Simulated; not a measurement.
The system is Ge.

```
CELL_PARAMETERS angstrom
1.48805 -2.59469 0.00000
1.48805 2.59469 0.00000
0.00000 0.00000 4.72760
ATOMIC_POSITIONS crystal
Ge 0.33345 0.66655 0.25000
Ge 0.66655 0.33345 0.75000
```

This isn't the form of Ge at room conditions, which is diamond.

```yaml
Program: an electronic-structure code
Task: relaxation of cell and atoms
Functional: RPBE
Dispersion: D3(BJ)
Potentials_or_basis: built-in PAW
Cutoff: "420 eV (not typed: the program's choice for these potentials)"
k_mesh: 10 × 10 × 6
Occupations: fermi-dirac, width 0.05 eV
Spin: no spin polarisation
```

At the start: volume 18.25 Å³/atom.

Question: How do energy, volume and symmetry change on relaxing?

Answer: It ends after 8 steps and the volume is 15.36 Å³/atom (-15.9 %); space group Cmcm (No. 63, to 0.05 Å).

Step by step:
```tsv
step	energy change (eV)	largest force (eV/Å)	volume (Å³)
1	0.0000	0.0025	36.51
2	-0.3013	0.0126	31.81
3	-0.3196	0.0345	30.29
4	-0.3253	0.0389	30.78
5	-0.3260	0.0292	30.80
6	-0.3273	0.0005	30.75
7	-0.3273	0.0009	30.72
8	-0.3259	0.0009	30.72
```

Final structure:
```yaml
crystal:
  lattice:
    - [1.36886, -2.44883, 0.00000]
    - [1.36886, 2.44883, 0.00000]
    - [0.00000, 0.00000, 4.58171]
  atoms:
    - { symbol: Ge, position: [0.34820, 0.65180, 0.25000] }
    - { symbol: Ge, position: [0.65180, 0.34820, 0.75000] }
```

Caveat: the volume moved by over 15 %; the plane-wave basis is chosen anew once the cell has moved, so the energies of steps on either side of that aren't comparable; pairwise dispersion overbinds metals, which lowers pressure and volume; the PAW data sets come from PBE, with cores solved anew for the run's functional, which leaves a small shift of forces and pressure.

Time and hardware: a run of the RPBE+D3(BJ) cell relaxation behind this (2 atoms in its input) needed 17 s of wall time on 2 threads of Arm Neoverse V1, with a peak memory of 0.37 GiB. The command was `dft run input.yaml --threads 2 --pin off --max-ram 5632MiB --backend cpu --events-out ev --progress --plain --runs-dir out`. The host was shared, so the time is rough. The program was a development build.
